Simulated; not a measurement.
**Debugging a calculation of SnPt₃**

The input below was meant for crystalline SnPt₃, with PBE, plane waves and PAW.

```yaml
crystal:
  lattice:
    - [4.0, 0.0, 0.0]
    - [0.0, 4.0, 0.0]
    - [0.0, 0.0, 4.0]
  atoms:
    - { symbol: Sn, position: [0.0, 0.0, 0.0], spin: 2.0 }
    - { symbol: Pt, position: [0.0, 0.5, 0.5] }
    - { symbol: Pt, position: [0.5, 0.0, 0.5] }
    - { symbol: Pt, position: [0.5, 0.5, 0.0] }
basis:
  ecutwfc: 420
kpoints:
  mp_grid: { grid: [10, 10, 10] }
hamiltonian:
  xc: pbe
scf:
  occupations: { method: gaussian, width: 0.1 }
output:
  forces: true
  stress: true
  eigenvalues: true
  populations: true
magnetization:
  spin_polarized: false
```

Output, shortened:

```text
Error: inconsistent input (magnetization.spin_polarized): false but per-atom `spin:`, `per_species`, `initial_magnetization`, `magnetic_field`, or `spin_locking` is set
```

Problem. What is the cause?
A. Starting moments without spin polarisation
B. A charge on a gapped cell under fixed occupations
C. Fixed occupations on a metal
D. No empty bands beside a smearing
E. An atom listed twice

Solution. A. Moments need two spin channels. The cure is the moments removed, as this run is meant to be without spin (a magnetic crystal would need spin polarisation switched on instead).

Mended input, as a difference:

```diff
 crystal:
   atoms:
-    - { symbol: Sn, position: [0.0, 0.0, 0.0], spin: 2.0 }
+    - { symbol: Sn, position: [0.0, 0.0, 0.0] }
-magnetization:
-  spin_polarized: false
```

The mended run converges, with a pressure of 10.11 GPa, no gap.